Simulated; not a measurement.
TlCl:

```
CELL_PARAMETERS angstrom
3.83400 0.00000 0.00000
0.00000 3.83400 0.00000
0.00000 0.00000 3.83400
ATOMIC_POSITIONS crystal
Tl 0.00000 0.00000 0.00000
Cl 0.50000 0.50000 0.50000
```

Base run:

- Program: an electronic-structure code
- Functional: HSE03
- Potentials or basis: built-in PAW
- Cutoff: 420 eV (not typed: the program's choice for these potentials)
- k mesh: 4 × 4 × 4
- Occupations: fermi-dirac, width 0.05 eV
- Spin: no spin polarisation

Its results: band gap on the k mesh 2.66 eV, direct; pressure 1.1 GPa.

The run is repeated on the same cell with these changes: functional from HSE03 to HSEsol. What comes out?

Band gap on the k mesh 2.70 eV, direct; pressure -0.9 GPa.

Caveats: spin-orbit coupling is left out, which as a rule narrows the gap of such compounds by several tenths of an eV; the PAW data sets come from PBE, with cores solved anew for the run's functional, which leaves a small shift of forces and pressure; the thresholds are loose for stress.

Wall times with 2 atoms in the input: HSE03 band structure, 2.1 min; HSEsol band structure, 2.2 min. They ran on 2 threads of Intel Xeon at 2.5 GHz (Skylake/Cascade Lake). Each time covers all that its run computed. The hosts were shared, and the program was a development build.
